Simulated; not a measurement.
**(Fe,Ru) mixing in the structure of FeNi**

All numbers below come from DFT PBEsol, scalar-relativistic, plane waves, PAW. (420 eV cutoff, 10×10×10 k-mesh, Gaussian smearing of 0.10 eV, collinear spin)

The relaxed crystal:

```
CELL_PARAMETERS angstrom
-2.47269 -2.47269 0.00000
0.00000 0.00000 3.53055
-2.46391 4.93660 0.00000
ATOMIC_POSITIONS crystal
Fe 0.33333 0.00000 0.66667
Fe 0.00000 0.00000 0.00000
Fe 0.66667 0.00000 0.33333
Ni 0.16667 0.50000 0.33333
Ni 0.83333 0.50000 0.66667
Ni 0.50000 0.50000 0.00000
```

Ru takes some of the 3 Fe sites (atoms counted from 1 in the order above); cell and atoms are relaxed within the symmetry of each ordered start. The mixing energy is per mixed site over the two end members in this structure and cell, which needn't be the stable phases, so a gain doesn't show that the mixture is stable. These are small ordered cells, not random alloys.

(1) Give the relaxed cell with Ru on sites 3.

## Answers

(1)
```
CELL_PARAMETERS angstrom
-2.48729 -2.48729 0.00000
0.00000 0.00000 3.63249
-2.47536 4.96265 0.00000
ATOMIC_POSITIONS crystal
Fe 0.33455 0.00000 0.66909
Fe 0.99879 0.00000 0.99757
Ru 0.66667 0.00000 0.33333
Ni 0.16667 0.50000 0.33333
Ni 0.83484 0.50000 0.66967
Ni 0.49850 0.50000 0.99700
```
Mixing energy 59.7 meV/site, space group Cmmm (65).

Cost: 3 runs of about 24 core-minutes in all, on Arm Neoverse V2 (shared hosts).